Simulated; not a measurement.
**RbMnF3 (Pm-3m): magnetic orders compared**

An exercise on one series of results from a longer session: the logs are not shown, and one member is left open.

Program: an electronic-structure code. Level of theory: DFT PBE, scalar-relativistic, plane waves, PAW. These are calculated values, not measurements.

## The structure to begin with

It takes space group Pm-3m (No. 221, cubic). Conventional cell: a = 4.301 Å, b = 4.301 Å, c = 4.301 Å, α = 90.00°, β = 90.00°, γ = 90.00°. Around Rb (site symmetry m-3m) lie 12 F at 3.04 Å. Around Mn (site symmetry m-3m) lie 6 F at 2.15 Å. F (site symmetry 4/mmm) has 2 Mn at 2.15 Å and 4 Rb at 3.04 Å as nearest neighbours.

As a file:

```
CELL_PARAMETERS angstrom
4.30133 0.00000 0.00000
0.00000 4.30133 0.00000
0.00000 0.00000 4.30133
ATOMIC_POSITIONS crystal
Rb 0.00000 0.00000 0.00000
Mn 0.50000 0.50000 0.50000
F 0.50000 0.00000 0.50000
F 0.50000 0.50000 0.00000
F 0.00000 0.50000 0.50000
```

This cell comes from an earlier session at PBE: 15.916 Å³/atom at 0.00 GPa, on a 8×8×8 mesh.

Set-up of the first run:

Input file input.yaml:

```yaml
crystal:
  lattice:
    - [0.0, 4.3013324922, 4.3013324922]
    - [4.3013324922, 0.0, 4.3013324922]
    - [4.3013324922, 4.3013324922, 0.0]
  atoms:
    - { symbol: Rb, position: [0.0, 0.0, 0.0] }
    - { symbol: Mn, position: [0.25, 0.25, 0.25], spin: 5.0 }
    - { symbol: F, position: [0.0, 0.5, 0.0] }
    - { symbol: F, position: [0.0, 0.0, 0.5] }
    - { symbol: F, position: [0.5, 0.0, 0.0] }
    - { symbol: Rb, position: [0.5, 0.5, 0.5] }
    - { symbol: Mn, position: [0.75, 0.75, 0.75], spin: -5.0 }
    - { symbol: F, position: [0.5, 1.0, 0.5] }
    - { symbol: F, position: [0.5, 0.5, 1.0] }
    - { symbol: F, position: [1.0, 0.5, 0.5] }
basis:
  ecutwfc: 420
  ecutrho_ratio: 4
kpoints:
  mp_grid: { grid: [6, 6, 6] }
hamiltonian:
  xc: pbe
scf:
  occupations: { method: gaussian, width: 0.05 }
  lower_state_search: "off"
output:
  forces: true
  stress: true
  eigenvalues: true
  populations: true
magnetization:
  spin_polarized: true
```

Launch:

```console
dft run input.yaml --threads 2 --pin off --max-ram 5120MiB --backend cpu --events-out ev --progress --plain --runs-dir out
```

Steps of the session up to this table: Antiferromagnetic, propagation vector (1/2, 1/2, 1/2); Antiferromagnetic, propagation vector (0, 1/2, 1/2); Antiferromagnetic, propagation vector (0, 0, 1/2); No spin polarisation.

One table of the session follows, with a row left open; its other results are not shown here.

It belongs to the step «The orders side by side». 

```
                                                order  above the lowest (meV/atom)  largest moment (μB)  pressure (GPa)  gap on the mesh (eV)
                                        ferromagnetic                         12.6                 4.22             0.0                  1.63
antiferromagnetic, propagation vector (1/2, 1/2, 1/2)                            ?                    ?               ?                     ?
  antiferromagnetic, propagation vector (0, 1/2, 1/2)                          3.8                 4.19            -0.4                  2.31
    antiferromagnetic, propagation vector (0, 0, 1/2)                          8.0                 4.21            -0.2                  1.86
                                 no spin polarisation                        649.0                 0.00            -8.5                  0.00
```

Estimate the missing values for antiferromagnetic, propagation vector (1/2, 1/2, 1/2).

**Answer.** above the lowest (meV/atom): 0.0; largest moment (μB): 4.17; pressure (GPa): -0.5; gap on the mesh (eV): 2.83. In the column «above the lowest (meV/atom)» it is the lowest.

The first row is the run of the earlier session that started with parallel moments (-1919.1399 eV/atom).

Limits of these values: Only these orders were tried, at zero temperature; the one found in experiment may not be among them.

Wall-clock times, where recorded: PBE single point (5 runs, 5 to 10 atoms), 2.1 to 27 s each; PBE cell relaxation (10 atoms), 36 s. They ran on 2 threads of Arm Neoverse V2. The times give a sense of scale, and aren't a controlled comparison. The hosts were shared, so the times are rough. The program was a development build.
